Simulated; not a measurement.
C: a scan of SCF settings

The cell (2 atoms) is C as an experimental structure (space group Fd-3m). Source: COD entry 9012297, which need not be the ambient phase.

```xyz
2
Lattice="0.0000 1.7834 1.7834 1.7834 0.0000 1.7834 1.7834 1.7834 0.0000" Properties=species:S:1:pos:R:3 pbc="T T T"
C     1.7834    1.7834    1.7834
C     2.6751    2.6751    2.6751
```

Numbers behind element symbols give the atom's place in this list.

Level of theory: DFT, r2SCAN, PAW, plane waves, scalar-relativistic in a development build ahead of 0.2.0.

| Item | Value |
| --- | --- |
| Plane-wave cutoff | 500 eV |
| k-point mesh | 12×12×12 (Γ-centred) |
| Occupations | Fermi–Dirac smearing, 0.05 eV |
| Valence electrons | 8 |
| Spin | off |

The starting density is a sum of atomic densities corrected by a trained network, so it is already close to self-consistency.

Gaps of semilocal functionals run low against measured ones.

The run was started with:
```sh
dft run input.yaml --threads 2 --pin off --max-ram 5120MiB --backend cpu --events-out ev --progress --plain --runs-dir out
```

Machine: 2 threads of Arm Neoverse V1, with other jobs on the host.

Each row changes the named settings. The search for lower states is off throughout, and rows that name a mixer don't switch to direct minimisation unless they say so. “A, then B” is a new run with the settings A changed by B. Counts include iterations that the program adds to test a close or to solve more bands, and some failed runs stop two short of their limit.

| settings | iteration limit | outcome | wall time (s) | result against the default run |
| --- | --- | --- | --- | --- |
| default SCF settings | default | converged in 6 iterations | 0.79 | reference |
| Fermi–Dirac width 0.003 eV, no switch to direct minimisation | 80 | converged in 6 iterations | 0.8 | free energy unchanged, zero-width estimate unchanged |
| cutoff 120 eV | 80 | converged in 6 iterations | 0.41 | free energy shifted by +6710 meV/atom, so these numbers say nothing of the material, pressure 16.1 GPa against -2.5 |
| k-point mesh 6x6x6 | 80 | converged in 6 iterations | 0.48 | free energy shifted by +5.0 meV/atom, pressure -2.4 GPa against -2.5 |
| cutoff in an unknown unit | default | input refused | 0.02 | YAML parse error: error: line 13 column 12: unknown unit factor `ev/atom` [...] |
| Broyden, β 0.5, preconditioner local Kerker | 80 | converged in 6 iterations | 0.81 | the same free energy |
| negative β | default | input refused | 0.02 | invalid value for `scf.mixing.beta`: must be finite and in (0, 1]; got -0.3 |
| unknown smearing fermi | default | input refused | 0.02 | YAML parse error: error: line 17 column 26: unknown occupation method `fermi` (expected fermi_dirac ∣ gaussian ∣ methfessel_paxton ∣ cold ∣ fixed ∣ tetrahedron ∣ [...] |
| Anderson, β 1.0, backtracking line search | 80 | converged in 3 iterations | 0.71 | the same free energy |
| linear mixing, β 0.2, no preconditioner | 80 | converged in 25 iterations | 1.5 | the same free energy |
| Broyden, β 0.5, history 3, no preconditioner | 80 | converged in 5 iterations | 0.73 | the same free energy |

With the default settings (MSR1 mixing, preconditioner none) the run converges, with a gap of 4.37 eV on the k-mesh. At the default threshold and band count the same state takes 3 iterations at best (“Anderson, β 1.0, backtracking line search”) and 25 at worst (“linear mixing, β 0.2, no preconditioner”). 3 of 11 runs gave no result.
